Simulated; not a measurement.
# Property card for Sc$_{3}$CoC$_{4}$

Level of theory: DFT PBEsol, scalar-relativistic, plane waves, PAW.

Cutoff 420 eV; k points 14×14×14 on the computed 8-atom cell (Γ-centred); Gaussian smearing, width 0.10 eV; no spin polarisation.

The structure is relaxed at this level of theory with its symmetry kept.

```cif
data_structure
_symmetry_space_group_name_H-M 'P 1'
_symmetry_Int_Tables_number 1
_cell_length_a 6.5156
_cell_length_b 6.5156
_cell_length_c 6.5156
_cell_angle_alpha 149.742
_cell_angle_beta 141.573
_cell_angle_gamma 49.672
_cell_volume 86.24
loop_
_atom_site_label
_atom_site_type_symbol
_atom_site_fract_x
_atom_site_fract_y
_atom_site_fract_z
_atom_site_occupancy
Sc1 Sc 0.50000 0.00000 0.50000 1
Sc2 Sc 0.81157 0.81157 0.00000 1
Sc3 Sc 0.18843 0.18843 0.00000 1
Co1 Co 0.00000 0.50000 0.50000 1
C1 C 0.45355 0.62264 0.83090 1
C2 C 0.79174 0.62264 0.16910 1
C3 C 0.54645 0.37736 0.16910 1
C4 C 0.20826 0.37736 0.83090 1
```

(1) Formation energy from the elements' standard states (uncorrected)?

(2) Density of states at the Fermi level?

(3) Löwdin character within 0.5 eV of the Fermi level?

Spin polarisation was left out, and a magnetic state may lie lower.

A ferromagnetic start lost its moments in a first run, so spin was left out; other magnetic orders weren't tried.

Results:

(1) -0.538 eV/atom.

(2) 3.31 states/eV per cell.

(3) Sc 3d 40 %, Co 3d 28 %, C 2p 26 %.

Cost: 1 run of about 11 core-minutes, on Intel Xeon Platinum 8259CL (Skylake/Cascade Lake) (shared hosts).